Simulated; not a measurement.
**ZrPt: a sweep of one setting**

```yaml
crystal:
  lattice:
    - [3.31000, 0.00000, 0.00000]
    - [0.00000, 3.31000, 0.00000]
    - [0.00000, 0.00000, 3.31000]
  atoms:
    - { symbol: Zr, position: [0.50000, 0.50000, 0.50000] }
    - { symbol: Pt, position: [0.00000, 0.00000, 0.00000] }
```

Atom numbers follow the list: Zr1, Pt2.

The geometry is COD entry 1523369, unchecked; take it as a test cell.

Spin–orbit coupling is left out, though it moves levels of the heavy atoms by tenths of an eV or more.

Level of theory: DFT, PBE, all-electron LAPW, scalar-relativistic.

The runs use a Γ-centred 11×11×11 k mesh, Fermi–Dirac smearing of 0.08 eV, basis error target 0.25 meV/atom, no spin polarisation. One setting is then changed at a time.

```tsv
k mesh	free energy less the base's (meV/atom)	P (GPa)	cutoff chosen (eV)
11×11×11 (base)	0.0	7.42	264
3×3×3	86.7	5.90	264
6×6×6	5.6	6.96	264
8×8×8	0.1	7.68	264
15×15×15	-1.0	7.37	264
```

Cost: 5 timed runs behind this (inputs of 2 atoms) needed 6.2 to 90 s of wall time each (median 29 s), on one thread of Intel Xeon Platinum 8175M (Skylake/Cascade Lake), where recorded. Some hosts were shared, and the program was a development build.
